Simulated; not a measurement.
**HBr: a single-point run**

The task is a single-point run on HBr. The structure is shown as the input types it.

Computed with an electronic-structure code (density functional or hybrid calculation with the settings of its input, plane waves (as first typed), unless a step's input says otherwise).

2 further runs of the same task are left out: 2 that didn't finish.

### 1 The structure to begin with

It takes space group I4/mmm (No. 139, tetragonal). The conventional cell has a = 5.083 Å, b = 5.083 Å, c = 3.338 Å, α = 90.00°, β = 90.00°, γ = 90.00°. H (site symmetry 4/mmm) has 2 Br at 1.67 Å as nearest neighbours. Br (site symmetry 4/mmm) is surrounded by 2 H at 1.67 Å.

Coordinates:

```cif
data_structure
_symmetry_space_group_name_H-M 'P 1'
_symmetry_Int_Tables_number 1
_cell_length_a 5.0828
_cell_length_b 3.9626
_cell_length_c 3.9627
_cell_angle_alpha 79.784
_cell_angle_beta 50.108
_cell_angle_gamma 50.108
_cell_volume 43.11
loop_
_atom_site_label
_atom_site_type_symbol
_atom_site_fract_x
_atom_site_fract_y
_atom_site_fract_z
_atom_site_occupancy
H1 H 0.00000 0.00000 0.00000 1
Br1 Br 0.50000 0.50000 0.50000 1
```

### 2 The run

input.yaml

```yaml
crystal:
  lattice:
    - [0.0, 3.5941121527, 3.5940621671]
    - [1.6688407886, 0.0, 3.5940621671]
    - [1.6688407886, 3.5941121527, 0.0]
  atoms:
    - { symbol: H, position: [0.0, 0.0, 0.0] }
    - { symbol: Br, position: [0.5, 0.5, 0.5] }
kpoints:
  mp_grid: { grid: [6, 6, 6] }
hamiltonian:
  xc: pbe
scf:
  occupations: { method: fixed }
  n_extra_bands: 4
  max_iter: 77
output:
  forces: true
  stress: true
  eigenvalues: true
basis:
  ecutwfc: 40
```

On the command line:

```bash
$ dft run input.yaml --threads 4 --pin off --max-ram 3686MiB --backend cpu --events-out ev --progress --plain --runs-dir out
```

Q: Will this input give a usable result? If not, why, and what should change?

The program finished normally, with warnings (band overlap at count, cutoff below recommended, metallic iterate). It gives a pressure of 15 GPa, which is large; a structure far from rest gives such values too, whatever the setting.

In the input, basis.ecutwfc is 40. The basis cutoff is far too low: the plane waves can't represent the orbitals near the cores. The potentials' recommended cutoff is 420 eV.

Run again and compare: delete basis.ecutwfc (the default then holds).

Cost: of two timed runs behind this (inputs of 2 atoms), the shorter took 0.22 s of wall time and the longer 0.3 s, on 4 threads of AMD EPYC 9R45 (Zen 5). Among them: PBE single point, 0.3 s. The hosts were shared, so the times are rough. The program was a development build.
